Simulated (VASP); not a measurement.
Write the native input for VASP 6.6.1 that does the following.

```yaml
Task: relaxation of the atoms
Functional: PBEsol
Potentials_or_basis: VASP PAW PBE potentials, release 64 (Si, C)
Cutoff: 450 eV
k_mesh: 2 × 3 × 3
Occupations: gaussian, width 0.03 eV
Spin: collinear spin, ferromagnetic start
Starting_moments: "[0.0, 0.0, 0.0, 0.0, 0.0, 0.0, 0.0, 0.0, 0.0, 0.0, 0.0, 0.75, 0.75, 0.75, 0.0, 0.0, 0.0, 0.0, 0.0, 0.75, 0.0, 0.0, 0.0] μB"
Fixed_moment: 3 μB
Dq: -1
Further_INCAR_settings: LREAL = Auto; ALGO = Normal; EDIFF = 1e-05; ISYM = 0; IBRION = 2; EDIFFG = -0.03; NSW = 60; NELECT = 93.0
```

The structure of Si11C12 (a cell with a defect) lies in POSCAR:

```
Si11C12
1.0
    0.0000000000      6.5370000000      6.5370000000
    4.3580000000      0.0000000000      4.3580000000
    4.3580000000      4.3580000000      0.0000000000
Si C
11 12
Direct
    0.0075300000     -0.0136740000      0.5002520000
   -0.0014370000      0.5069140000      0.0045750000
   -0.0020240000      0.4976000000      0.5039870000
    0.3301120000      0.0050660000      0.0011350000
    0.3387500000     -0.0051270000      0.4919240000
    0.3366120000      0.4987120000      0.0007720000
    0.3355310000      0.4966130000      0.5017990000
    0.6718930000      0.0054580000     -0.0008420000
    0.6677470000     -0.0010230000      0.5028510000
    0.6661360000      0.5002430000      0.0023800000
    0.6694630000      0.4910120000      0.5084270000
    0.0823670000      0.1216340000      0.1329910000
    0.0792140000      0.1262370000      0.6329700000
    0.0815490000      0.6219710000      0.1318840000
    0.0930540000      0.6327610000      0.6147550000
    0.4160960000      0.1149960000      0.1285650000
    0.4222840000      0.1296570000      0.6054740000
    0.4192470000      0.6279560000      0.1234880000
    0.4129370000      0.6282680000      0.6336280000
    0.7502860000      0.1221550000      0.1280290000
    0.7494680000      0.1184260000      0.6260330000
    0.7481990000      0.6285180000      0.1233720000
    0.7560480000      0.6168430000      0.6232990000
```

The cell isn't the ideal one: atoms moved at random, drawn with an rms of 0.05 Å.

These files were run (other wordings do the same):

INCAR

```
PREC = Accurate ; ENCUT = 450
EDIFF = 1E-5 ; ISMEAR = 0
SIGMA = 0.03 ; LREAL = Auto
LASPH = T ; NELM = 120
ALGO = Normal ; ISIF = 2
LWAVE = F ; LCHARG = F
ISPIN = 2 ; MAGMOM = 0 0 0 0 0 0 0 0 0 0 0 0.75 0.75 0.75 0 0 0 0 0 0.75 0 0 0
LORBIT = 11 ; NUPDOWN = 3
GGA = PS ; IBRION = 2
NSW = 60 ; EDIFFG = -0.03
NELECT = 93.0 ; ISYM = 0
KPAR = 4
```

KPOINTS

```
Automatic mesh
0
Gamma
  2 3 3
```

Potentials or basis: VASP PAW PBE potentials, release 64 (Si, C).

Command:

```bash
$ cat potpaw_PBE.64/Si/POTCAR potpaw_PBE.64/C/POTCAR > POTCAR
$ mpirun -np 4 vasp_std > vasp.out
```

It gave:

```json
{
  "Energy gained by relaxing": "52.6 meV/atom",
  "Ionic steps": "16",
  "Largest force after relaxing": "0.021 eV/Å",
  "Net moment": "3.00 μB per cell",
  "Site moments": "Si -0.01, +0.01, -0.00; C +0.35, +0.01, +0.09, +0.03, +0.31 μB",
  "Valence electrons inside the program's atomic spheres": "Si 1.72, 1.71, 1.70, 1.69; C 2.48, 2.47, 2.55, 2.53, 2.54, 2.49"
}
```

Caveat: the k mesh is coarse (spacing up to 0.42 Å⁻¹), so the values aren't converged; the PAW data sets were made with another functional, which shifts forces and pressure a little; the total moment is fixed, so each spin has its own Fermi level.

It took 14 min on 4 MPI ranks on Intel(R) Xeon(R) Platinum 8488C (Sapphire Rapids), with other jobs on the host, peak memory 0.57 GiB a rank.
